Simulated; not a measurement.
ZnS (Wurtzite-2H): the effect of functional

ZnS (Wurtzite-2H):

```
Zn S
1.0
     3.73320    0.00000    0.00000
    -1.86660    3.23305    0.00000
     0.00000    0.00000    6.10674
Zn S
2 2
Direct
  0.66667 0.33333 0.50000
  0.33333 0.66667 0.00000
  0.66667 0.33333 0.88500
  0.33333 0.66667 0.38500
```

The cell isn't the ideal one: volume scaled by 0.94.

Alike in all runs:

```yaml
Program: an electronic-structure code
Task: single point
Potentials_or_basis: all-electron LAPW, scalar-relativistic
Basis_error_allowed: 0.002 eV/atom
k_mesh: 8 × 8 × 5
Occupations: fermi-dirac, width 0.05 eV
Spin: no spin polarisation
```

Task: One run gave: gap on the mesh 2.29 eV; pressure 1.0 GPa; largest force 0.37 eV/Å. Which functional did it use?
A. PBEsol
B. r2SCAN
C. LDA

Result: C.

```tsv
functional	cutoff	gap on the mesh (eV)	pressure (GPa)	largest force (eV/Å)
LDA	279 eV (chosen from the basis error)	2.29	1.0	0.37
PBEsol	279 eV (chosen from the basis error)	2.40	3.9	0.39
r2SCAN	278 eV (chosen from the basis error)	3.13	5.7	0.40
```

Wall times with 4 atoms in the input: PBEsol single point, 24 s; LDA single point, 24 s; r2SCAN single point, 27 s. They ran on 2 threads of Intel Xeon Platinum 8375C (Ice Lake). Each time covers all that its run computed. The hosts were shared, so the times are rough. The program was a development build.
